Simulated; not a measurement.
**One structure type, 3 elements: Al2P3H3O9, Ga2P3H3O9, Sc2P3H3O9**

Method: Kohn–Sham DFT, PBE, plane waves and PAW, scalar-relativistic, 420 eV cutoff. The cells come from the Materials Project (computed, not necessarily observed phases), with the atoms as given. Forces reach 0.2 eV/Å in them. Spin–orbit coupling is left out. All compounds take space group P6_3/m with the same Wyckoff sites and nearly the same cell shape, and differ in the element M (Al, Ga, Sc). Sites are named by their Wyckoff letter. V_zz in 10²¹ V/m².

```json
{"M": "Al", "compound": "Al2P3H3O9", "source": "MP", "cell edges (Å)": "7.983, 7.182", "first shell of O on i": "1 P at 1.52 Å, 1 Al at 1.84 Å, angle 146°", "O on i: V_zz (η)": "?", "P on h: V_zz (η)": "?", "M on f: V_zz (η)": "?"}
{"M": "Ga", "compound": "Ga2P3H3O9", "source": "MP", "cell edges (Å)": "8.065, 7.361", "first shell of O on i": "1 P at 1.53 Å, 1 Ga at 1.92 Å, angle 142°", "O on i: V_zz (η)": "10.84 (0.31)", "P on h: V_zz (η)": "-3.12 (0.35)", "M on f: V_zz (η)": "0.90 (0.00)"}
{"M": "Sc", "compound": "Sc2P3H3O9", "source": "MP", "cell edges (Å)": "8.435, 7.805", "first shell of O on i": "1 P at 1.53 Å, 1 Sc at 2.03 Å, angle 149°", "O on i: V_zz (η)": "8.65 (0.10)", "P on h: V_zz (η)": "-2.48 (0.37)", "M on f: V_zz (η)": "-0.37 (0.00)"}
```

Task: Estimate the values withheld for Al2P3H3O9.

Result: O on i: 10.08 (0.20); P on h: -3.21 (0.42); Al on f: 0.19 (0.00).

Run times: 3 timed runs behind this (inputs of 34 atoms) took 56 to 95 s of wall time each, on one thread of various Arm Neoverse and Intel Xeon processors. Launch command: `dft run input.yaml --threads 1 --pin off --max-ram 2560MiB --backend cpu --events-out ev --progress --plain --runs-dir out`. The hosts were shared with other jobs. The program was a development build.
